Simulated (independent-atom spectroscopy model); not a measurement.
## MgMoN₂: X-ray fluorescence

Material: MgMoN₂, density 6.362 g/cm³ (from a cell in the Crystallography Open Database). Calculated with the Sherman equation for a thick sample under monochromatic light: primary fluorescence only, ideal detector. Only a fixed set of main lines is modelled (Kα, Kβ; from Sc Lℓ, Lη, Lα, Lβ1-4,6,15, Lγ1-3; from Gd Mα and Mβ, which are rough), and Siegbahn partners within 80 eV are merged at their weighted mean. Lines under 1 keV or 0.3 % are left out.

Input settings:

```yaml
task: "xrf"
elements: ["Mg", "Mo", "N"]
counts: [1, 1, 2]
density: 6.362   # g/cm^3
photon_energy: 22.163   # keV
incidence_angle: 45   # deg
take_off_angle: 45   # deg
```

Conditions: 22.163 keV photons, incidence 45°, take-off 45° from the surface.

```
energy (keV)  assignment  relative intensity  depth (μm)
       2.293    Mo Lα1,2                0.46         1.5
      17.374      Mo Kα2                52.2          21
      17.479      Mo Kα1               100.0          21
      19.601    Mo Kβ1,3                27.4          22
      19.965      Mo Kβ2                 4.2          23
```

The depth is the 1/e sampling depth of each line in this geometry.

No peak is listed for Mg, N: its lines are not excited, lie outside the range or fall under the cut.
